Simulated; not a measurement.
ScIn (P4/mmm); spiral at 0.167 of the way from Γ to Z.

```xyz
2
Lattice="3.1949 0.0000 0.0000 0.0000 3.1949 0.0000 0.0000 0.0000 4.3797" Properties=species:S:1:pos:R:3 pbc="T T T"
Sc    0.0000    0.0000    0.0000
In    1.5975    1.5975    2.1899
```

The geometry is a structure from the Materials Project, held fixed and not relaxed.

Settings: PBE, 9×9×12 k mesh, Fermi–Dirac smearing of 0.05 eV, spiral q = (0.0000, 0.0000, 0.0833), mesh shifted by (0.0, 0.0, 0.5) steps. PAW means the program on its default frozen-core files. Site moments are integrated in spheres about the atoms. Start moments (μB): Sc1 0.3.

The self-consistent cycle went as follows.

| iteration | Harris–Foulkes energy less the last (meV) | density residual (eV) | ∫|m| (μB) |
| --- | --- | --- | --- |
| 1 | -103.783 | 4.2e-01 | 0.1767 |
| 2 | -35.887 | 2.2e-01 | 0.1895 |
| 3 | 10.202 | 2.2e-02 | 0.2124 |
| 4 | 15.189 | 1.5e-03 | 0.2326 |
| 5 | 10.068 | 6.6e-04 | 0.2984 |
| 6 | 5.743 | 7.8e-05 | 0.3582 |
| 7 | 3.040 | 9.9e-05 | 0.4006 |
| 8 | 1.611 | 1.9e-04 | 0.4274 |
| 9 | 0.672 | 1.2e-03 | 0.4459 |
| 10 | 0.421 | 5.8e-04 | 0.4492 |
| 11 | 0.032 | 2.8e-05 | 0.4607 |
| 12 | 0.003 | 1.7e-06 | 0.4657 |
| 13 | 0.000 | 1.0e-07 | 0.4675 |
| 14 | 0.000 | 3.8e-09 | 0.4677 |
| 15 | 0.000 | 5.6e-10 | 0.4676 |
| 16 | 0.000 | 2.4e-11 | 0.4676 |

Site moments (μB): Sc1 0.33, In2 0.00. Cell moment 0.46 μB in the turning frame.

The runs typed with the search for lower states off end where their start leads. These are results for the start and cell typed. The real compound can order otherwise, in a larger cell, or not at all, since semilocal functionals without spin fluctuations often overstate magnetism; near a collapse of the moment, mesh and smearing move it by tens of per cent.

Cost: the run behind this (2 atoms in its input) needed 29 s of wall time on 2 threads of Arm Neoverse V1, with a peak memory of 0.52 GiB. Command: `dft run input.yaml --threads 2 --pin off --max-ram 5120MiB --backend cpu --events-out ev --progress --plain --runs-dir out`. The host was shared, so the time is rough. The program was a development build.
